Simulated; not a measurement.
## Forms of ZrC: one energy to predict

Theory: DFT PBE, scalar-relativistic, plane waves, PAW. All cells share a 420 eV cutoff and Γ-centred k meshes spaced at most about 0.3 Å⁻¹ (about 0.25 or finer for metals, 2π included). No spin polarisation.

Temperature and zero-point effects are left out. Rows are sorted by volume; energies count from the lowest form computed. Coordination counts C atoms around Zr (those within 1.25 times the shortest such distance or 1.15 times the sum of covalent radii). The table shows 5 of 7 forms computed.

| row | form | source | atoms | coordination | V (Å³/atom) | gap on mesh (eV) | ΔE (meV/atom) |
| --- | --- | --- | --- | --- | --- | --- | --- |
| 1 | anti-nickel arsenide type, P6_3/mmc | Materials Project | 4 | Zr 6 | 13.0 | 0 | 168 |
| 2 | rock salt type, Fm-3m | COD | 2 | Zr 6 | 13.1 | 0 | 0 |
| 3 | P6_3/mmc | invented | 8 | Zr 6 | 13.5 | 0 | 292 |
| 4 | tungsten carbide type, P-6m2 | invented | 2 | Zr 6 | 13.6 | 0 | 725 |
| 5 | zinc blende type, F-43m | invented | 2 | Zr 4 | 16.5 | 0.49 | ? |

The cell of row 5:

```
CELL_PARAMETERS angstrom
0.00000 2.54552 2.54552
2.54552 0.00000 2.54552
2.54552 2.54552 0.00000
ATOMIC_POSITIONS crystal
Zr 0.50000 0.50000 0.50000
C 0.75000 0.75000 0.75000
```

**Question.** How far above the lowest form does the open row lie?

**Answer.** 0.62 eV/atom, which puts it above row 3 and below row 4. Counting C atoms around Zr, row 5 has Zr 4 and the lowest form (row 2) has Zr 6. Shaken at random and relaxed again, this cell came back.

The lowest form is a structure that the Crystallography Open Database (COD) lists.

Kohn–Sham gaps at this level usually fall short of measured ones. Cells without such a test can be saddle points. Some types were kept out of the candidates beforehand, so the set may lack a known form.
